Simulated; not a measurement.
This input for SrFe2As2 was spoiled on purpose:

```yaml
crystal:
  lattice:
    - [0.0, 2.7518902683, 6.4538961481]
    - [2.7518902683, 0.0, 6.4538961481]
    - [2.7518902683, 2.7518902683, 0.0]
  atoms:
    - { symbol: Sr, position: [0.0, 0.0, 0.0] }
    - { symbol: Fe, position: [0.75, 0.75, 0.75], spin: 2.5 }
    - { symbol: Fe, position: [0.25, 0.25, 0.25], spin: 2.5 }
    - { symbol: As, position: [0.367669741, 0.367669741, 0.632330259] }
    - { symbol: As, position: [0.632330259, 0.632330259, 0.367669741] }
basis:
  ecutwfc: 500
  ecutrho_ratio: 4
kpoints:
  mp_grid: { grid: [8, 8, 8] }
hamiltonian:
  xc: r2scan
  hubbard: { sites: [{ species: Fe, l: d, u_eff: -5.0 }] }
scf:
  occupations: { method: gaussian, width: 0.05 }
  max_iter: 50
output:
  forces: true
  stress: true
magnetization:
  spin_polarized: true
```

Launched as:
```sh
dft run input.yaml --threads 4 --pin off --max-ram 7168MiB --backend cpu --events-out ev --progress --plain --runs-dir out
```

What the program printed:

SCF trace (energy estimate counted from the last row):
```
iteration  ΔE (eV)  density residual (eV)
        1   -1.199                 1.38e1
        2   -0.249                 5.25e0
        3   -0.055                7.82e-1
        4    0.076                1.24e-1
        5    0.063                3.95e-2
        6    0.044                3.06e-2
        7    0.032                2.99e-3
        8    0.016                2.72e-3
        9    0.037                5.54e-3
       10    0.027                5.88e-4
       11    0.006                2.32e-4
        …        …                      …
       20    0.000                6.99e-9
       21    0.000                1.03e-9
       22    0.000               4.08e-10
       23    0.000               9.03e-11
```

```
SCF 1 converged in 23 iterations: F = -22267.648988 eV  dr2 = 9.03e-11
SCF converged after 23 iterations
Magnetization: 0.0000 μB (36.0000 up, 36.0000 down)
Absolute magnetization: 0.0000 μB (∫|ρ↑−ρ↓|, with the PAW one-centre terms)
Per-site moments (μB) at R_I (Å): [(0.00000, 1.33605), (0.00000, 1.01825), (0.00000, 1.01825), (0.00000, 1.01825), (0.00000, 1.01825)]
Free energy (F): -22267.648988 eV
E sigma→0 (E₀):  -22267.645476 eV
Entropy (-TS):   -0.007025 eV (-1.405 meV/atom)
Fermi energy:    12.206656 eV
--- Forces (eV/Å), atoms counted from 1 ---
  atom   1  Sr     0.00000000     0.00000000     0.00000000
  atom   2  Fe     0.00000000     0.00000000     0.00000000
  atom   3  Fe     0.00000000     0.00000000     0.00000000
  atom   4  As     0.00000000     0.00000000    -2.57310578
  atom   5  As     0.00000000     0.00000000     2.57310578
--- Stress (GPa, compression-positive) ---
       -8.398851       0.000000       0.000000
        0.000000      -8.398851       0.000000
        0.000000       0.000000     -11.536237
  P = ⅓ Tr σ = -9.4446 GPa (-94.446 kbar)
```

**Question.** What is wrong with it?

**Answer.** A negative U, which rewards fractional, paired occupations and so kills the moment. Against the sound input: hamiltonian.hubbard: {"sites": [{"species": "Fe", "l": "d", "u_eff": -5.0}]} (the cap on iterations is only a precaution).

The run converged all the same; its pressure of -9 GPa shows the fault against the sound run's. It ran for 43 s on 4 threads of Arm Neoverse V2 (shared host), peak memory 1.4 GiB. The run before the change (r²SCAN, 500 eV, 8×8×8 mesh) gave:

| run | P (GPa) | gap on the mesh (eV) | cell moment (μB) | largest force component (eV/Å) |
| --- | --- | --- | --- | --- |
| sound | 0.0 | metal | 6.17 | 0.001 |
| spoiled | -9.4 | metal | 0.00 | 2.573 |

The two runs also differ in their start: the sound one had the moments 0.00, 3.29, 3.29, 0.00, 0.00 μB typed, and went on from the state of an earlier run.

The chain of runs began from a cell as deposited in COD, expanded in volume.

Of that run: The run wasn't fully tested for a lower electronic state.
